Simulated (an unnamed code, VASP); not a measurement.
## One calculation of Li2S, two programs

```
Li S
1.0
     0.00000    2.90162    2.90162
     2.90162    0.00000    2.90162
     2.90162    2.90162    0.00000
Li S
2 1
Direct
  0.25000 0.25000 0.25000
  0.75000 0.75000 0.75000
  0.00000 0.00000 0.00000
```

Alike in both runs: task single point; functional PBEsol; k mesh 6 × 6 × 6; occupations gaussian, width 0.1 eV; no spin polarisation.

```csv
,VASP,unnamed code
version,VASP 6.6.1,unnamed code
potentials or method,"VASP PAW PBE potentials, release 64 (Li_sv, S)","scalar-relativistic, plane waves, PAW"
plane-wave cutoff (eV),520,420
valence electrons in the cell,12,12
```

The unnamed code gave:

| Item | Value |
| --- | --- |
| gap on the k mesh at the Fermi level (eV) | 3.25 |
| least direct gap on the mesh (eV) | 3.83 |

Question: Estimate VASP's values.

Answer: gap on the k mesh at the Fermi level (eV): 3.25; least direct gap on the mesh (eV): 3.84.

 A k mesh can miss the band edges.

Cost of the runs:

|  | VASP | unnamed code |
| --- | --- | --- |
| wall time | not given | 0.72 s |
| run on | 1 core | 1 thread |
| processor | AMD EPYC 7R13 (Zen 3) | not recorded |
| launch command | `mpirun -np 1 vasp_std > vasp.out` | `dft run input.yaml --threads 1 --pin off --max-ram 1331MiB --backend cpu --events-out ev --progress --plain --runs-dir out` |

Each time is that of a single run on a shared host, so it is rough. A run may also have computed things that aren't shown. The unnamed code was a development build. These times show the scale of the cost.
